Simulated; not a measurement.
A 5-atom cell of CaZn₂As₂ started from a crystallographic database, relaxed with r2SCAN in a plane-wave code. Space group P-3m1 (No. 164), trigonal; conventional cell a = 4.147 Å, c = 6.988 Å, 20.82 Å³ an atom. Around Ca lie 6 As at 3.00 Å; around Zn lie 4 As at 2.51–2.59 Å; around As lie 4 Zn at 2.51–2.59 Å and 3 Ca at 3.00 Å.

The axes x, y and z are those of this cell:
```
Ca Zn As
1.0
     4.14711    0.00000    0.00000
    -2.07356    3.59151    0.00000
     0.00000    0.00000    6.98774
Ca Zn As
1 2 2
Direct
  0.00000 0.00000 0.00000
  0.33333 0.66667 0.63075
  0.66667 0.33333 0.36925
  0.33333 0.66667 0.25954
  0.66667 0.33333 0.74046
```

Unstrained: PBE gives a direct gap of 0.454 eV at Γ. With r2SCAN the gap is 0.871 eV and direct, at Γ. HSE06 gives a direct gap of 1.284 eV at Γ. The lowest empty level at M lies only 25 meV higher, so the place of the conduction bottom isn't settled. Meshes: PBE 12×12×4, r2SCAN 12×12×4, HSE06 6×6×2. Strains are changes of length per length. After each strain the atoms were relaxed again with r2SCAN in this cell and within any symmetry left, so distortions that break it or need a larger cell weren't tested; points keep the names that they have in the unstrained zone. Calculated for a static, non-magnetic cell.

**Question.** Estimate what uniaxial -2.18 % along z, other directions held does to the gap.

**Answer.** PBE: the gap goes from 0.454 to 0.352 eV (-0.102 eV); with r2SCAN the top three valence levels at Γ, grouped 2+1 from the top over 99 meV, become 1+2 over 28 meV. r2SCAN: the gap goes from 0.871 to 0.770 eV (-0.101 eV). HSE06: the gap goes from 1.284 to 1.177 eV (-0.107 eV). The r2SCAN energy rises by 3.7 meV an atom.

**Question.** Apply isotropic -2.69 % on every length. How far does the gap move, against the unstrained cell?

**Answer.** PBE: the gap goes from 0.454 to 0.618 eV (+0.164 eV); it turns from direct (Γ) to indirect (Γ → M); with r2SCAN the top three valence levels at Γ, grouped 2+1 from the top over 99 meV, become 2+1 over 154 meV. r2SCAN: the gap goes from 0.871 to 0.947 eV (+0.076 eV); it turns from direct (Γ) to indirect (Γ → M). HSE06: the gap goes from 1.284 to 1.256 eV (-0.028 eV); the edges move from Γ to Γ → M. The r2SCAN energy rises by 30.2 meV an atom.

**Question.** Estimate what epitaxial +3.83 % in the xy plane, free normal strain -2.15 % does to the gap.

**Answer.** PBE: the gap goes from 0.454 to 0.064 eV (-0.390 eV); it turns from direct (Γ) to indirect (Γ → Γ–A (0.30)); so small a gap is at the limit of these settings; with r2SCAN the top three valence levels at Γ, grouped 2+1 from the top over 99 meV, become 1+2 over 84 meV. r2SCAN: the gap goes from 0.871 to 0.357 eV (-0.514 eV). HSE06: the gap goes from 1.284 to 0.710 eV (-0.574 eV); least and direct gap lie within 0.04 eV, so its kind isn't settled. The r2SCAN energy rises by 26.9 meV an atom.

The runs are scalar-relativistic, without spin-orbit coupling.

Where an edge lies off the special points, it is a point of the mesh or the k point where a search put PBE's edge or least direct gap, reused for the other functionals, whose own edges may lie a little apart.

Gaps or overlaps of about a tenth of an eV are at the limit of these meshes: between the points read a gap can be smaller or closed.

The meshes of the hybrids are coarse, so their gaps aren't converged to the digits shown.

The splittings at Γ are without spin-orbit coupling, which is tenths of an eV in such compounds, regroups them and changes the shifts of the gap.

Wall times with 5 atoms in the input: PBE single point (4 runs), 5.2 to 6.4 s each; r2SCAN single point (4 runs), 12 s each; HSE06 single point (4 runs), 64 to 78 s each. They ran on 4 threads of Arm Neoverse V1. Launch command: `dft run input.yaml --threads 4 --pin off --max-ram 4608MiB --backend cpu --events-out ev --progress --plain --runs-dir out`. This isn't a like-for-like benchmark. The hosts were shared with other jobs. The program was a development build.
